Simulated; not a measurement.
Runs of the program on Re2C. The structure is hexagonal, space group P6_3/mmc (No. 194). Conventional cell: a = 2.856 Å, b = 2.856 Å, c = 9.863 Å, α = 90.00°, β = 90.00°, γ = 120.00°. Re (site symmetry 3m) has 3 C at 2.16 Å as nearest neighbours. C (site symmetry -6m2) is surrounded by 6 Re at 2.16 Å. The cell is a database's computed one.

```csv
level,U,hubbard projectors,double counting,gap on the mesh (eV),pressure (GPa),relaxed volume (Å³/atom),largest force (eV/Å)
r2SCAN+U,Re d U = 1 eV,ortho-atomic (the default),fll (the default),none,0.0,11.51,0.01
r2SCAN+U,Re d U = 2 eV,ortho-atomic (the default),fll (the default),none,0.0,(a),0.01
r2SCAN,-,-,-,none,0.0,11.52,0.01
r2SCAN+U,Re d U = 5 eV,ortho-atomic (the default),fll (the default),none,0.0,11.49,-
r2SCAN+U,Re d U = 6 eV,ortho-atomic (the default),fll (the default),none,0.0,11.51,-
r2SCAN+U,Re d U = 3 eV,ortho-atomic (the default),fll (the default),none,0.0,11.49,-
r2SCAN+U,Re d U = 4 eV,ortho-atomic (the default),fll (the default),none,0.0,11.49,-
r2SCAN+U,Re d U = 8 eV,ortho-atomic (the default),fll (the default),none,0.0,11.61,-
```

Alike in all rows: task relaxation of cell and atoms; potentials or basis built-in PAW; no spin polarisation; cell relaxed; k mesh 11 × 11 × 3; cutoff (eV) 500; smearing fermi-dirac 0.05 eV.

Problem. Estimate the missing entries.

Solution. (a) 11.50.

Caveats: the plane-wave basis is chosen anew once the cell has moved, so the energies of steps on either side of that aren't comparable; the PAW data sets come from PBE, with cores solved anew for the run's functional, which leaves a small shift of forces and pressure; U without spin polarisation on a metal has little footing (some runs); the U is typed as a test and isn't derived for this compound (some runs).

A k mesh can miss the band edges, and the runs leave out spin-orbit coupling on Re.

A gap of «none» marks a metal or a gap under the smearing width.

Wall-clock times with 6 atoms in the input: r2SCAN cell relaxation, 13 s; r2SCAN+U cell relaxation (7 runs), 19 to 22 s each. They ran on 2 threads of Intel Xeon 6975P-C (Granite Rapids). Launch command: `dft run input.yaml --threads 2 --pin off --max-ram 5632MiB --backend cpu --events-out ev --progress --plain --runs-dir out`. This isn't a like-for-like benchmark. The hosts were shared, and the program was a development build.
